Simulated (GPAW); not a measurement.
TePtSe:

```
CELL_PARAMETERS angstrom
3.90767 0.00000 0.00000
-1.95383 3.38414 0.00000
0.00000 0.00000 5.34241
ATOMIC_POSITIONS crystal
Pt 0.33333 0.66667 0.99249
Te 0.00000 0.00000 0.25261
Se 0.66667 0.33333 0.75490
```

The cell comes from a database or a generator and needn't be the stable form of this composition.

* Program: GPAW 26.7.0
* Task: relaxation of cell and atoms
* Functional: PBEsol
* Dispersion: D3(BJ)
* Potentials or basis: PAW data sets generated in the run's folder for this functional
* Cutoff: 600 eV
* Basis: pw
* k mesh: 6 × 6 × 4
* Occupations: fermi-dirac, width 0.05 eV
* Spin: no spin polarisation

At the start: pressure -6.0 GPa; volume 23.55 Å³/atom.

Problem. Where does the relaxation end?

Solution. Over 13 steps the energy falls by 73.6 meV/atom and the volume is 20.74 Å³/atom (-11.9 %); space group P3m1 (No. 156, to 0.05 Å).

Step by step:
```
step  energy change (eV)  largest force (eV/Å)  pressure (GPa)  volume (Å³)
   1              0.0000                0.0388           -5.95        70.65
   2             -0.0295                0.1253           -4.73        69.77
   3             -0.0874                0.7150            0.49        66.30
   4             -0.1010                0.6724            0.70        65.85
   5             -0.1721                0.3761            2.48        60.94
   6             -0.1892                0.2150            0.06        62.90
   7             -0.1935                0.1903            0.02        62.74
   8             -0.2097                0.2612            0.03        62.11
   9             -0.2134                0.2528           -0.04        62.20
  10             -0.2172                0.2514           -0.01        62.30
  11             -0.2193                0.1886            0.04        62.30
  12             -0.2206                0.0611            0.05        62.25
  13             -0.2208                0.0132            0.02        62.22
```

Final structure:
```xyz
3
Lattice="3.8750 0.0000 0.0000 -1.9375 3.3558 0.0000 0.0000 0.0000 4.7847" Properties=species:S:1:pos:R:3 pbc="T T T"
Pt    0.0000    2.2372    4.7411
Te    0.0000    0.0000    1.3236
Se    1.9375    1.1186    3.5046
```

Caveat: the real-space grid changes only in steps as the cell moves; pairwise dispersion overbinds metals, which lowers pressure and volume.

Run time: the PBEsol+D3(BJ) cell relaxation behind this (3 atoms in its input) took 6.8 min of wall time on one thread of Arm Neoverse V1. The host was shared with other jobs.
